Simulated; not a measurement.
Runs of the program on Ca. The structure is cubic, space group Im-3m (No. 229). The conventional cell has a = 4.480 Å, b = 4.480 Å, c = 4.480 Å, α = 90.00°, β = 90.00°, γ = 90.00°. Ca (site symmetry m-3m) is surrounded by 8 Ca at 3.88 Å. This isn't the form of Ca at room conditions, which is fcc.

```tsv
level	cutoff (eV)	gap on the mesh (eV)	pressure (GPa)	relaxed volume (Å³/atom)
PBEsol	420	none	0.0	(b)
revPBE	420	none	0.0	44.00
r2SCAN	500	none	0.0	43.31
LDA	420	none	0.0	(a)
RPBE	420	none	0.0	44.53
```

Alike in all rows: task relaxation of cell and atoms; potentials or basis built-in PAW; no spin polarisation; cell relaxed; k mesh 8 × 8 × 8; smearing fermi-dirac 0.05 eV.

Fill in the values left out.

(a) 37.53; (b) 40.40.

Caveats: the plane-wave basis is chosen anew once the cell has moved, so the energies of steps on either side of that aren't comparable; the PAW data sets come from PBE, with cores solved anew for the run's functional, which leaves a small shift of forces and pressure; the volume moved by over 15 % (some runs).

A gap of «none» marks a metal or a gap under the smearing width.

Wall times: RPBE cell relaxation, 1.6 s; revPBE cell relaxation, 1.6 s; PBEsol cell relaxation, 2 s; LDA cell relaxation, 2.1 s; r2SCAN cell relaxation, 3.9 s. They ran on 2 threads of Arm Neoverse V2. This isn't a like-for-like benchmark. The hosts were shared, so the times are rough. The program was a development build.
